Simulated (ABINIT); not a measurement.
BaSi2:

```xyz
3
Lattice="4.0620 0.0000 0.0000 -2.0310 3.5178 0.0000 0.0000 0.0000 5.4091" Properties=species:S:1:pos:R:3 pbc="T T T"
Ba    0.0000    0.0000    0.0000
Si    0.0000    2.3452    2.3571
Si    2.0310    1.1726    3.0520
```

The cell is a database's computed one.

Base run:

```yaml
Program: ABINIT 10.8.3 (patched build)
Functional: r2SCAN
Potentials_or_basis: JTH PAW PBE v2.0
Cutoff: 490 eV
k_mesh: 6 × 6 × 4
Occupations: fermi-dirac, width 0.05 eV
Spin: no spin polarisation
```

Its results: band gap on the k mesh none (metal or under the smearing width); pressure -0.1 GPa; largest force 0.130 eV/Å.

Question: The run is repeated on the same cell with these changes: k mesh from 6 × 6 × 4 to 3 × 3 × 2. What comes out?

Answer: Band gap on the k mesh none (metal or under the smearing width); pressure -0.7 GPa; largest force 0.531 eV/Å.

Caveats: some runs use coarse meshes; this set's barium file shifts pressures by 1.5 GPa and gaps by 0.1 eV against other sets; the PAW data sets were made with another functional, which shifts forces and pressure a little.

Of two timed runs behind this (r2SCAN single point; inputs of 3 atoms), the shorter took 37 s of wall time and the longer 85 s, on one thread of Arm Neoverse V1. Launch command: `abinit run.abi > log 2>&1`. The hosts were shared, so the times are rough.
